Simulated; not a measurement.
# TePtSe: the effect of target pressure

The system is TePtSe.

```
Pt Te Se
1.0
     3.90767    0.00000    0.00000
    -1.95383    3.38414    0.00000
     0.00000    0.00000    5.34241
Pt Te Se
1 1 1
Direct
  0.33333 0.66667 0.99249
  0.00000 0.00000 0.25261
  0.66667 0.33333 0.75490
```

The cell comes from a database or a generator and needn't be the stable form of this composition.

Alike in all runs:

```yaml
Program: an electronic-structure code
Task: relaxation of cell and atoms
Functional: PBEsol
Potentials_or_basis: all-electron LAPW, scalar-relativistic
Basis_error_allowed: 0.002 eV/atom
k_mesh: 8 × 8 × 5
Occupations: fermi-dirac, width 0.05 eV
Spin: no spin polarisation
```

Each run relaxes the cell or the atoms first.

| target pressure | relaxed volume (Å³/atom) |
| --- | --- |
| 0 GPa | 21.84 |
| 5 GPa | 20.56 |
| 10 GPa | ? |
| 20 GPa | 18.47 |
| 30 GPa | 17.57 |

Problem. What does the run with target pressure 10 GPa give?

Solution. Relaxed volume 19.71 Å³/atom.

Worked out: In Murnaghan's law V^(-B') rises as a straight line in P. The other rows fit best with B' = 5.5, V0 = 21.83 Å³/atom and B0 = 72 GPa, which gives 19.69 Å³/atom at 10 GPa, against the run's 19.71.

Caveats: the volume moved by over 15 % (some runs).

Timing: 5 timed runs behind this (PBEsol cell relaxation; inputs of 3 atoms) took 2.5 to 3.2 min of wall time each (median 3 min), on 2 threads of Arm Neoverse V1. Launch command: `dft run input.yaml --threads 2 --pin off --max-ram 8192MiB --backend cpu --events-out ev --progress --plain --runs-dir out`. The hosts were shared, and the program was a development build.
